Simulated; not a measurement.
Crystal: SnS.

```xyz
2
Lattice="0.0000 2.9000 2.9000 2.9000 0.0000 2.9000 2.9000 2.9000 0.0000" Properties=species:S:1:pos:R:3 pbc="T T T"
Sn    2.9000    2.9000    2.9000
S     0.0000    0.0000    0.0000
```

Measurements of this composition are mostly on another form, of space group No. 62.

| Item | Value |
| --- | --- |
| Program | unnamed code |
| Task | relaxation of cell and atoms |
| Functional | LDA |
| Potentials or basis | built-in PAW |
| Cutoff | 420 eV (not typed: the program's choice for these potentials) |
| k mesh | 8 × 8 × 8 |
| Occupations | fermi-dirac, width 0.05 eV |
| Spin | no spin polarisation |

At the start: volume 24.39 Å³/atom.

Task: Where does the relaxation end?

Result: It ends after 5 steps and the volume is 23.02 Å³/atom (-5.6 %); space group Fm-3m (No. 225, to 0.05 Å).

The path:
```
step  energy change (eV)  largest force (eV/Å)  volume (Å³)
   1              0.0000                0.0000        48.78
   2             -0.0197                0.0000        44.50
   3             -0.0306                0.0000        46.18
   4             -0.0307                0.0000        46.04
   5             -0.0303                0.0000        46.04
```

Final structure:
```xyz
2
Lattice="0.0000 2.8448 2.8448 2.8448 0.0000 2.8448 2.8448 2.8448 0.0000" Properties=species:S:1:pos:R:3 pbc="T T T"
Sn    2.8448    2.8448    2.8448
S     0.0000    0.0000    0.0000
```

Caveat: the plane-wave basis is chosen anew once the cell has moved, so the energies of steps on either side of that aren't comparable; the PAW data sets come from PBE, with cores solved anew for the run's functional, which leaves a small shift of forces and pressure.

Run time: the LDA cell relaxation behind this (2 atoms in its input) took 4.1 s of wall time on 2 threads of Arm Neoverse V1, with a peak memory of 0.31 GiB. Launch command: `dft run input.yaml --threads 2 --pin off --max-ram 5632MiB --backend cpu --events-out ev --progress --plain --runs-dir out`. The host was shared, and the program was a development build.
